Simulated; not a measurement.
I:

```
CELL_PARAMETERS angstrom
3.63503 -2.39502 0.00000
3.63503 2.39502 0.00000
0.00000 0.00000 9.79344
ATOMIC_POSITIONS crystal
I 0.64930 0.35070 0.38440
I 0.14930 0.85070 0.11560
I 0.35070 0.64930 0.61560
I 0.85070 0.14930 0.88440
```

Program: an electronic-structure code. Alike in all runs: cell as given; smearing fermi-dirac 0.05 eV.

Q: Order these runs on this cell by their band gap on the k mesh, lowest first.
A. level PBEsol; potentials or basis all-electron LAPW, scalar-relativistic; spin off; k mesh 7 × 7 × 3; cutoff (eV) 275; basis error allowed 0.001 eV/atom
B. level r2SCAN; potentials or basis all-electron LAPW, scalar-relativistic; spin off; k mesh 7 × 7 × 3; cutoff (eV) 253; basis error allowed 0.002 eV/atom
C. level PBEsol; potentials or basis all-electron LAPW, non-relativistic; spin off; k mesh 7 × 7 × 3; cutoff (eV) 252; basis error allowed 0.002 eV/atom
D. level PBEsol; potentials or basis all-electron LAPW, relativistic spinors; spin SOC, no magnetisation; k mesh 5 × 5 × 2; cutoff (eV) 253; basis error allowed 0.002 eV/atom

A: D (1.11 eV), A (1.29 eV), C (1.45 eV), B (1.60 eV).

Caveats: spin-orbit coupling is left out, which moves the levels of the heavy elements (some runs); an odd mesh through Γ misses points on the zone boundary, where band edges often lie (some runs); relativity is left out, which matters for the heavier elements (some runs).

Not every run made on this cell is shown here.

Wall-clock times with 4 atoms in the input: PBEsol single point, 36 s; r2SCAN band structure, 47 s; PBEsol band structure, 57 s; PBEsol band structure with spin-orbit coupling, 8.8 min. They ran on 2 threads of various AMD EPYC, Arm Neoverse and Intel Xeon processors. Each time covers all that its run computed. The hosts were shared, and the program was a development build.
